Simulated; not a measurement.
# Al3BC: a relaxation, part 3 of 3

The task: find the equilibrium cell of Al3BC.

DFT PBE, scalar-relativistic, plane waves, PAW. Earlier steps stand in the parts before.

### Step 4. Changed: pseudopotentials.kind paw, pseudopotentials.source jth, occupations.method tetrahedron_uncorrected, ecutwfc left out, width left out

input.yaml reads:

```yaml
crystal:
  lattice:
    - [3.5006444587, 0.0, 0.0]
    - [-1.7503222294, 3.0316470308, 0.0]
    - [0.0, 0.0, 11.5631333738]
  atoms:
    - { symbol: Al, position: [0.6666666667, 0.3333333333, 0.9243228609] }
    - { symbol: Al, position: [0.3333333333, 0.6666666667, 0.0756771391] }
    - { symbol: Al, position: [0.3333333333, 0.6666666667, 0.4243228609] }
    - { symbol: Al, position: [0.6666666667, 0.3333333333, 0.5756771391] }
    - { symbol: Al, position: [0.0, 0.0, 0.75] }
    - { symbol: Al, position: [0.0, 0.0, 0.25] }
    - { symbol: B, position: [0.0, 0.0, 0.0] }
    - { symbol: B, position: [0.0, 0.0, 0.5] }
    - { symbol: C, position: [0.3333333333, 0.6666666667, 0.25] }
    - { symbol: C, position: [0.6666666667, 0.3333333333, 0.75] }
kpoints:
  mp_grid: { grid: [12, 12, 4] }
hamiltonian:
  xc: pbe
  pseudopotentials: { kind: paw, source: jth }
scf:
  occupations: { method: tetrahedron_uncorrected }
output:
  forces: true
  eigenvalues: true
  stress: true
```

Started as:

```console
$ dft run input.yaml --threads 2 --pin off --max-ram 5120MiB --backend cpu --events-out ev --progress --plain --runs-dir out
```

The program printed, shortened:

```text
Warning: <dir> the checks of this Al dataset prove no rule for summing its radial tables, as where they were carried onto another mesh than they were made on, and Gregory's rule is taken, under which a leading mesh point left out moves its sums only by what lay on the interval it spanned. [...]
Warning: <dir> the checks of this B dataset prove no rule for summing its radial tables, as where they were carried onto another mesh than they were made on, and Gregory's rule is taken, under which a leading mesh point left out moves its sums only by what lay on the interval it spanned. [...]
Warning: <dir> the checks of this C dataset prove no rule for summing its radial tables, as where they were carried onto another mesh than they were made on, and Gregory's rule is taken, under which a leading mesh point left out moves its sums only by what lay on the interval it spanned. [...]
Warning: RAYON_NUM_THREADS=2 ignored (pool sized by the plan → 2); use --threads N
[...]
SCF converged after 8 iterations
Free energy (F): -4039.361922 eV
[...]
E sigma→0 (E₀):  -4039.361922 eV
Fermi energy:    8.491785 eV
[...]
--- Forces (eV/Å), atoms counted from 1 ---
  atom   1  Al     0.00000000    -0.00000000     0.00576034
  atom   2  Al    -0.00000000     0.00000000    -0.00576034
  atom   3  Al    -0.00000000     0.00000000     0.00576034
  atom   4  Al     0.00000000    -0.00000000    -0.00576034
  atom   5  Al    -0.00000000     0.00000000     0.00000000
  atom   6  Al     0.00000000    -0.00000000     0.00000000
  atom   7  B     -0.00000000     0.00000000     0.00000000
  atom   8  B      0.00000000     0.00000000    -0.00000000
[...]
--- Stress (GPa, compression-positive) ---
        0.132604       0.000000       0.000000
        0.000000       0.132604       0.000000
        0.000000       0.000000       0.114065
  P = ⅓ Tr σ = 0.1264 GPa (1.264 kbar)
--- Band table (eV; the first three rows and the last of 57) ---
[... band rows left out ...]
[...]
```

It took 8.6 s on 2 threads of Intel Xeon at 2.80GHz (Skylake/Cascade Lake), shared host; peak memory 0.92 GiB.

| run | ending | energy change | pressure (GPa) | gap (eV) | force (eV/Å) | cycles | time |
| --- | --- | --- | --- | --- | --- | --- | --- |
| step 3 | converged | - | 0.0 | 0.46 | 0.00 | - | 23 s |
| variant | converged | not comparable | 0.1 | 0.45 | 0.01 | 8 | 8.6 s |

A change of potentials puts the total energy on another scale; pressure, gap, moments and forces, where computed, barely move.

### Step 5. Outcome

What follows sums up all 3 parts. Changes of volume or cell count from the first structure of part 1.

```
                                                                                                                                                              quantity                                                                        value
                                                                                                                                                          relaxed cell  a = 3.501 Å, b = 3.501 Å, c = 11.563 Å, α = 90.00°, β = 90.00°, γ = 120.00°
                                                                                                                                                  space group (0.01 Å)                                                           P6_3/mmc (No. 194)
                                                                                                                                                                volume                                                                12.27 Å³/atom
                                                                                               formation energy (elements from runs with the same settings, not shown)                                                                -0.10 eV/atom
                                                                                                                                                       gap on the mesh                                                                      0.46 eV
step 4, run with pseudopotentials.kind paw, pseudopotentials.source jth, occupations.method tetrahedron_uncorrected, ecutwfc left out, width left out (against step 3)                                                                    converged
```

Relaxation raised the volume by 2.0 %.

These are semilocal Kohn-Sham gaps, which aren't the measured quantity. Such gaps usually fall short of the measured ones.
